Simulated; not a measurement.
The system is MoPt.

```
Pt Mo
1.0
     2.82147    0.00000    0.00000
    -1.41074    2.44347    0.00000
     0.00000    0.00000    4.52709
Pt Mo
1 1
Direct
  0.33333 0.66667 0.50000
  0.66667 0.33333 0.00000
```

The cell comes from a database or a generator and needn't be the stable form of this composition.

```yaml
Program: an electronic-structure code
Task: single point
Functional: PBE
Potentials_or_basis: built-in PAW
Cutoff: "420 eV (not typed: the program's choice for these potentials)"
k_mesh: 11 × 11 × 6
Occupations: fermi-dirac, width 0.05 eV
Spin: no spin polarisation
```

On this cell: pressure -1.9 GPa; largest force under 0.003 eV/Å; band gap on the k mesh none (metal or under the smearing width).

The same run follows on a disturbed copy (atoms moved at random, drawn with an rms of 0.05 Å):

```
Pt Mo
1.0
     2.82147    0.00000    0.00000
    -1.41074    2.44347    0.00000
     0.00000    0.00000    4.52709
Pt Mo
1 1
Direct
  0.34047 0.67030 0.50350
  0.67742 0.33100 0.01314
```

What does the disturbed cell give?

The energy (extrapolated to zero smearing) moves by +5.4 meV/atom; pressure -1.6 GPa; largest force 0.449 eV/Å; band gap on the k mesh none (metal or under the smearing width).

Forces in eV/Å, atoms in the order of the input:
```
Pt   0.093 -0.072  0.433
Mo  -0.093  0.072 -0.433
```

Stress tensor (GPa, compression positive):
```
-2.28  0.25  0.10
 0.25 -1.88 -0.08
 0.10 -0.08 -0.57
```

Timing: of two timed runs behind this (PBE single point; inputs of 2 atoms), the shorter took 4.9 s of wall time and the longer 23 s, on 2 threads of AMD EPYC (Zen 3). Launch command: `dft run input.yaml --threads 2 --pin off --max-ram 5120MiB --backend cpu --events-out ev --progress --plain --runs-dir out`. The hosts were shared, so the times are rough. The program was a development build.
